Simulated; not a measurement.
Density of states of Ba₂NF

```cif
data_structure
_symmetry_space_group_name_H-M 'R-3m:H'
_symmetry_Int_Tables_number 166
_cell_length_a 4.0216
_cell_length_b 4.0216
_cell_length_c 20.0253
_cell_angle_alpha 90.000
_cell_angle_beta 90.000
_cell_angle_gamma 120.000
_cell_volume 280.49
loop_
_atom_site_label
_atom_site_type_symbol
_atom_site_symmetry_multiplicity
_atom_site_Wyckoff_symbol
_atom_site_fract_x
_atom_site_fract_y
_atom_site_fract_z
_atom_site_occupancy
Ba1 Ba 6 c 0.00000 0.00000 0.75764 1
N1 N 3 b 0.66667 0.33333 0.83333 1
F1 F 3 a 0.00000 0.00000 0.00000 1
```

The runs use the primitive cell with vectors (2.011, 1.161, 6.675), (-2.011, 1.161, 6.675), (0.000, -2.322, 6.675) Å, to which the k mesh refers.

Structure from Materials Project entry mp-1018096 (possibly hypothetical), not relaxed further.

No spin–orbit coupling, which matters for the heavy atoms here.

The calculation used DFT, r2SCAN, all-electron LAPW, scalar-relativistic.

Settings: a Γ-centred 8×8×8 k mesh, Fermi–Dirac smearing of 0.02 eV, basis error target 0.5 meV/atom, no spin polarisation.

States per eV and cell, averaged over 0.4 eV, from -13.0 to 4.4 eV, with energies (bin centres) from the valence-band top; empty bins are left out. The partial columns, the largest 4 alone, are projections on Löwdin-orthogonalised atomic shells (those that the program's projection atoms carry: the occupied ones and, for some elements, an empty d or f shell; other empty shells have no column), summed over atoms of an element. Weights on diffuse s and p shells depend on that basis and aren't pure angular character.

```csv
E (eV),total,Ba 5p,F 2p,N 2p,Ba 6s
-12.9,5.08,4.81,0.05,0.14,0.05
-12.5,12.51,12.12,0.11,0.14,0.08
-12.1,6.16,6.08,0.03,0.03,0.01
-10.5,5.00,1.63,0.04,0.00,0.12
-5.7,15.00,0.28,14.21,0.04,0.22
-1.3,0.06,0.00,0.00,0.04,0.01
-0.9,1.89,0.03,0.02,1.32,0.31
-0.5,7.26,0.16,0.05,5.65,0.58
-0.1,5.79,0.17,0.02,4.81,0.10
1.1,0.01,0.00,0.00,0.00,0.00
1.5,0.46,0.00,0.00,0.00,0.00
1.9,1.04,0.00,0.00,0.01,0.03
2.3,1.77,0.00,0.01,0.03,0.14
2.7,1.77,0.01,0.02,0.04,0.28
3.1,2.43,0.02,0.03,0.08,0.40
3.5,2.55,0.01,0.03,0.19,0.46
3.9,3.19,0.04,0.03,0.22,0.86
4.3,3.36,0.03,0.03,0.15,0.83
```

Q: Which of the resolved shells contributes most in the top eV of the valence band?

A: N 2p, with 79 % of all states there; Ba 6s follows with 7 %.

Timing: the run behind this (4 atoms in its input) took 78 s on one thread (processor not recorded). Launch command: `dft run input.yaml --threads 1 --pin off --max-ram 3072MiB --backend cpu --events-out ev --progress --plain --runs-dir out`. The program was a development build.
